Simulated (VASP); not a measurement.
# GeSe (Fm-3m) in VASP: equation of state, part 2 of 2

VASP 6.6.1. Earlier steps stand in the parts before.

## 4. Equation of state, PBE, 21.71 Å³/atom (volume scaled by 0.98)

Input file INCAR:

```
SYSTEM = GeSe
PREC = Accurate ; ENCUT = 520
EDIFF = 1E-7 ; ISMEAR = -1
SIGMA = 0.05 ; LREAL = .False.
LASPH = .True. ; NELM = 60
ALGO = Normal ; ISIF = 2
LWAVE = .False. ; LCHARG = .False.
GGA = PE ; NBANDS = 17
```

Input file KPOINTS:

```
Automatic mesh
0
Gamma
  8 8 8
  0 0 0
```

Input file POSCAR:

```
GeSe
1.0
    0.0000000000      2.7896044050      2.7896044050
    2.7896044050      0.0000000000      2.7896044050
    2.7896044050      2.7896044050      0.0000000000
Se Ge
1 1
Direct
    0.5000000000      0.5000000000      0.5000000000
    0.0000000000      0.0000000000      0.0000000000
```

The run is started by

```sh
$ cat potpaw_PBE.64/Se/POTCAR potpaw_PBE.64/Ge_d/POTCAR > POTCAR
$ mpirun -np 1 vasp_std > vasp.out
```

Run time: 22 s. Hardware: 1 thread of Intel Xeon Platinum 8488C (Sapphire Rapids), shared host; peak memory 0.17 GiB.

Results (log left out):

* Free energy: -8.4301 eV
* Pressure: 2.9 GPa
* Band gap on the k mesh: 0.21 eV, direct

## 5. Equation of state, PBE, 22.59 Å³/atom (volume scaled by 1.02)

Input file INCAR:

```
SYSTEM = GeSe
  PREC = Accurate
  ENCUT = 520
  EDIFF = 1E-7
  ISMEAR = -1
  SIGMA = 0.05
  LREAL = .False.
  LASPH = .True.
  NELM = 80
  ALGO = Normal
  ISIF = 2
  LWAVE = .False.
  LCHARG = .False.
  GGA = PE
  NBANDS = 17
```

Input file KPOINTS:

```
regular mesh
0
Gamma
  8 8 8
  0 0 0
```

Input file POSCAR:

```
GeSe
1.0
    0.0000000000      2.8270532281      2.8270532281
    2.8270532281      0.0000000000      2.8270532281
    2.8270532281      2.8270532281      0.0000000000
Se Ge
1 1
Direct
    0.5000000000      0.5000000000      0.5000000000
    0.0000000000      0.0000000000      0.0000000000
```

The run is started by

```sh
$ cat potpaw_PBE.64/Se/POTCAR potpaw_PBE.64/Ge_d/POTCAR > POTCAR
$ mpirun -np 1 vasp_std > vasp.out
```

It took 22 s on 1 thread of Intel Xeon Platinum 8488C (Sapphire Rapids), shared host; peak memory 0.17 GiB.

It converged, with:

```
Free energy            : -8.4475 eV
Pressure               : 0.3 GPa
Band gap on the k mesh : 0.07 eV, direct
```

## 6. Equation of state, PBE, 23.04 Å³/atom (volume scaled by 1.04)

Input file INCAR:

```
SYSTEM = GeSe
PREC = Accurate
ENCUT = 520
EDIFF = 1E-7
ISMEAR = -1
SIGMA = 0.05
LREAL = .False.
LASPH = .True.
NELM = 100
ALGO = Normal
ISIF = 2
LWAVE = .False.
LCHARG = .False.
GGA = PE
NBANDS = 17
```

Input file KPOINTS:

```
Automatic mesh
0
Gamma
  8 8 8
  0 0 0
```

Input file POSCAR:

```
GeSe
1.0
    0.0000000000      2.8454112310      2.8454112310
    2.8454112310      0.0000000000      2.8454112310
    2.8454112310      2.8454112310      0.0000000000
Se Ge
1 1
Direct
    0.5000000000      0.5000000000      0.5000000000
    0.0000000000      0.0000000000      0.0000000000
```

Potentials or basis: VASP PAW PBE potentials, release 64 (Se, Ge_d).

The run is started by

```sh
$ cat potpaw_PBE.64/Se/POTCAR potpaw_PBE.64/Ge_d/POTCAR > POTCAR
$ mpirun -np 1 vasp_std > vasp.out
```

It took 24 s on 1 thread of Intel Xeon Platinum 8488C (Sapphire Rapids), shared host; peak memory 0.17 GiB.

It converged, with:

```yaml
Free_energy: -8.4463 eV
Pressure: -0.8 GPa
Band_gap_on_the_k_mesh: 0.01 eV, direct
```

## 7. Equation of state, PBE, 23.48 Å³/atom (volume scaled by 1.06)

Input file INCAR:

```
SYSTEM = GeSe
ALGO = Normal
EDIFF = 1E-7
ENCUT = 520
GGA = PE
ISIF = 2
ISMEAR = -1
LASPH = .TRUE.
LCHARG = .FALSE.
LREAL = .FALSE.
LWAVE = .FALSE.
NBANDS = 17
NELM = 100
PREC = Accurate
SIGMA = 0.05
```

Input file KPOINTS:

```
k-points
0
G
  8 8 8
  0 0 0
```

Input file POSCAR:

```
GeSe
1.0
    0.0000000000      2.8635353580      2.8635353580
    2.8635353580      0.0000000000      2.8635353580
    2.8635353580      2.8635353580      0.0000000000
Se Ge
1 1
Direct
    0.5000000000      0.5000000000      0.5000000000
    0.0000000000      0.0000000000      0.0000000000
```

Potentials or basis: VASP PAW PBE potentials, release 64 (Se, Ge_d).

The run is started by

```sh
$ cat potpaw_PBE.64/Se/POTCAR potpaw_PBE.64/Ge_d/POTCAR > POTCAR
$ mpirun -np 1 vasp_std > vasp.out
```

OUTCAR:

```text
SYSTEM = GeSe
   EDIFF = 1E-7
   ENCUT = 520
   GGA = PE
   ISIF = 2
   ISMEAR = -1
   LASPH = .TRUE.
   LREAL = .FALSE.
   NELM = 100
   PREC = Accurate

 ion  position               nearest neighbor table
   1  0.500  0.500  0.500-
   2  0.000  0.000  0.000-

  LATTYP: Found a face centered cubic cell.
 ALAT       =     5.7270707160

  Lattice vectors:

 A1 = (   0.0000000000,   2.8635353580,   2.8635353580)
 A2 = (   2.8635353580,   0.0000000000,   2.8635353580)
 A3 = (   2.8635353580,   2.8635353580,   0.0000000000)

Analysis of symmetry for initial positions (statically):
=====================================================================
 Subroutine PRICEL returns:
 Original cell was already a primitive cell.

 Routine SETGRP: Setting up the symmetry group for a
 face centered cubic supercell.

 Subroutine GETGRP returns: Found 48 space group operations
 (whereof 48 operations were pure point group operations)
 out of a pool of 48 trial point group operations.

The static configuration has the point symmetry O_h .

Analysis of symmetry for dynamics (positions and initial velocities):
[... 162 lines left out ...]

 E-fermi :   4.6470     XC(G=0):  -9.8759

 val. band max:        4.6233023606   @ k =   0.5000   0.0000   0.0000
 cond. band min:       4.6706962821   @ k =   0.5000   0.0000   0.0000
 fundamental gap:      0.0473939215
 Fermi energy:         4.6470452570

 k-point     1 :       0.0000    0.0000    0.0000
  band No.  band energies     occupation
      1     -20.5406      2.00000
      2     -20.5406      2.00000
      3     -20.5392      2.00000
      4     -20.5392      2.00000
      5     -20.5392      2.00000
      6      -9.8343      2.00000
[... 557 lines left out ...]
      4     -20.5375      2.00000
      5     -20.5338      2.00000
      6      -8.1636      2.00000
[... 9 lines left out ...]
     16      16.8515      0.00000
     17      17.7374      0.00000

------------------------ aborting loop because EDIFF is reached ----------------------------------------

  FORCE on cell =-STRESS in cart. coord.  units (eV):
  Direction    XX          YY          ZZ          XY          YZ          ZX
  --------------------------------------------------------------------------------------
  -------------------------------------------------------------------------------------
  Total       -0.5172439     -0.5172439     -0.5172439      0.0000000      0.0000000     -0.0000000
  in kB      -17.6468948    -17.6468948    -17.6468948      0.0000000      0.0000000     -0.0000000
  external PRESSURE =     -17.6468948 kB  Pullay stress =       0.0000000 kB

 VOLUME and BASIS-vectors are now :
 -----------------------------------------------------------------------------
  energy-cutoff  :      520.00
  volume of cell :       46.96
      direct lattice vectors                 reciprocal lattice vectors
     0.000000000  2.863535358  2.863535358    -0.174609333  0.174609333  0.174609333
     2.863535358  0.000000000  2.863535358     0.174609333 -0.174609333  0.174609333
     2.863535358  2.863535358  0.000000000     0.174609333  0.174609333 -0.174609333

 POSITION                                       TOTAL-FORCE (eV/Angst)
 -----------------------------------------------------------------------------------
      2.86354      2.86354      2.86354         0.000000     -0.000000      0.000000
      0.00000      0.00000      0.00000        -0.000000      0.000000     -0.000000
 -----------------------------------------------------------------------------------
    total drift:                               -0.000000      0.000000      0.000000

  FREE ENERGIE OF THE ION-ELECTRON SYSTEM (eV)
  ---------------------------------------------------
  free  energy   TOTEN  =        -8.4394006348 eV

  energy  without entropy=       -8.4383562555  energy(sigma->0) =       -8.43887845
```

stdout:

```text
POSCAR found type information on POSCAR SeGe
 POSCAR found :  2 types and       2 ions
 scaLAPACK will be used
 LDA part: xc-table for (Slater+PW92), standard interpolation
 POSCAR, INCAR and KPOINTS ok, starting setup
 FFT: planning ... GRIDC
 FFT: planning ... GRID_SOFT
 FFT: planning ... GRID
 WAVECAR not read
 entering main loop
```

Run time: 27 s. Hardware: 1 thread of Intel Xeon Platinum 8488C (Sapphire Rapids), shared host; peak memory 0.17 GiB.

Results:

| Property | Result |
| --- | --- |
| Free energy | -8.4394 eV |
| Pressure | -1.8 GPa |
| Band gap on the k mesh | 0.05 eV, direct |

## 8. Equation of state, PBE

Potentials or basis: VASP PAW PBE potentials, release 64 (Se, Ge_d).

No new run: the results of the series are fitted here.

What came out:

- Equilibrium volume: 22.73 Å³/atom
- Bulk modulus: 57 GPa
- Pressure derivative of the bulk modulus: 4.4

Energy against volume, from the lowest point:
```tsv
volume (Å³/atom)	energy (meV/atom)
20.822	33.28
21.265	18.81
21.708	8.72
22.151	2.58
22.594	0.00
23.037	0.59
23.481	4.06
```
